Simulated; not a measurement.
# TiAu under changes of volume

One of the cells (17.228 Å³/atom); the others are scaled copies at fixed shape and fractional positions:

```
CELL_PARAMETERS angstrom
3.25400 0.00000 0.00000
0.00000 3.25400 0.00000
0.00000 0.00000 3.25400
ATOMIC_POSITIONS crystal
Au 0.00000 0.00000 0.00000
Ti 0.50000 0.50000 0.50000
```

Measurements of this composition are mostly on another form, of space group No. 51.

| Quantity | Value |
| --- | --- |
| Program | unnamed code |
| Functional | LDA |
| Potentials or basis | built-in PAW |
| Cutoff | 420 eV (not typed: the program's choice for these potentials) |
| k mesh | 8 × 8 × 8 |
| Occupations | fermi-dirac, width 0.05 eV |
| Spin | no spin polarisation |

| volume (Å³/atom) | energy over the lowest point (meV/atom) | pressure (GPa) |
| --- | --- | --- |
| 16.194 | 0.00 | 0.1 |
| 16.538 | 3.91 | -3.4 |
| 16.883 | 14.78 | -6.5 |
| 17.228 | 31.83 | -9.2 |
| 17.572 | 54.35 | -11.6 |
| 17.917 | 81.68 | -13.7 |
| 18.261 | ? | ? |

Question: What does the run at 18.261 Å³/atom give?

Answer: Energy over the lowest point 113.25 meV/atom; pressure -15.5 GPa.

Worked out: A Birch-Murnaghan fit of order 3 (a polynomial in V^(-2/3)) to the other rows has its minimum at 16.19 Å³/atom, just outside them, with B0 = V·E''(V) = 172 GPa and B' = 4.8. It gives 113.23 meV/atom at 18.261 Å³/atom, against the run's 113.25, and -dE/dV = -15.6 GPa, against -15.5.

Energies are extrapolated to zero smearing.

Caveats: the PAW data sets come from PBE, with cores solved anew for the run's functional, which leaves a small shift of forces and pressure.

Timing: 7 timed runs behind this (LDA single point; inputs of 2 atoms) took 0.44 to 0.56 s of wall time each (median 0.46 s), on 2 threads of AMD EPYC 9R45 (Zen 5). Launch command: `dft run input.yaml --threads 2 --pin off --max-ram 5632MiB --backend cpu --events-out ev --progress --plain --runs-dir out`. The hosts were shared, so the times are rough. The program was a development build.
